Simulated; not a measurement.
**Density of states of NiTe**

Space group P6_3/mmc (No. 194). a = 3.957 Å, b = 3.957 Å, c = 5.354 Å, α = 90.00°, β = 90.00°, γ = 120.00°
```json
{"atom": "Ni", "site": "2a", "symmetry": "-3m.", "x": "0.0000", "y": "0.0000", "z": "0.0000"}
{"atom": "Te", "site": "2c", "symmetry": "-6m2", "x": "0.3333", "y": "0.6667", "z": "0.2500"}
```

The runs use the primitive cell with vectors (3.957, 0.000, 0.000), (-1.978, 3.427, 0.000), (0.000, 0.000, 5.354) Å, to which the k mesh refers.

Symmetry: P6_3/mmc, No. 194, hexagonal system. Conventional cell: a = 3.957 Å, b = 3.957 Å, c = 5.354 Å, α = 90.00°, β = 90.00°, γ = 120.00°. Around Ni (site symmetry -3m) lie 6 Te at 2.65 Å and 2 Ni at 2.68 Å. Te (site symmetry -6m2) has 6 Ni at 2.65 Å as nearest neighbours.

The cell is COD entry 9008906, as deposited and not checked against the literature; nothing was relaxed.

No spin–orbit coupling, which matters for the heavy atoms here.

Theory: DFT, PBE, all-electron LAPW, scalar-relativistic.

The runs use a Γ-centred 12×12×8 k mesh, Fermi–Dirac smearing of 0.08 eV, basis error target 1 meV/atom, spin-polarised from start moments Ni1 1.5, Ni2 1.5 μB (the moments died away, and the run ended non-magnetic).

States per eV and cell, averaged over 0.6 eV, from -7.6 to 5.4 eV, with energies (bin centres) from the Fermi level; empty bins are left out. The partial columns, the largest 3 alone, are projections on Löwdin-orthogonalised atomic shells (those that the program's projection atoms carry: the occupied ones and, for some elements, an empty d or f shell; other empty shells have no column), summed over atoms of an element. Weights on diffuse s and p shells depend on that basis and aren't pure angular character.

```tsv
E (eV)	total	Ni 3d	Te 5p	Ni 4s
-7.4	0.02	0.00	0.01	0.00
-6.8	1.74	0.09	1.21	0.35
-6.2	2.10	0.18	1.55	0.25
-5.6	1.61	0.20	1.14	0.16
-5.0	1.67	0.28	1.19	0.11
-4.4	3.43	0.97	2.23	0.12
-3.8	3.89	1.47	2.23	0.07
-3.2	4.98	2.79	1.97	0.07
-2.6	2.67	2.32	0.24	0.02
-2.0	9.63	9.16	0.15	0.07
-1.4	8.48	7.74	0.43	0.12
-0.8	4.07	3.02	0.76	0.07
-0.2	2.54	1.54	0.78	0.05
0.4	2.64	1.20	1.17	0.08
1.0	2.25	0.81	1.25	0.06
1.6	1.58	0.52	0.98	0.03
2.2	0.10	0.02	0.02	0.05
2.8	0.60	0.05	0.09	0.30
3.4	2.11	0.15	0.39	0.78
4.0	2.53	0.13	0.48	0.89
4.6	1.28	0.05	0.23	0.42
5.2	1.85	0.04	0.15	0.23
```

Problem. Which of the resolved shells contributes most within 0.3 eV of the Fermi level?

Solution. Ni 3d, with 51 % of all states there; Te 5p follows with 39 %.

Problem. Where is the centre of the filled Ni 3d states between -14 eV and the top of the filled states?

Solution. -2.11 eV from the Fermi level.

Cost: the run behind this (4 atoms in its input) took 2.7 min of wall time on one thread (processor not recorded). The program was a development build.
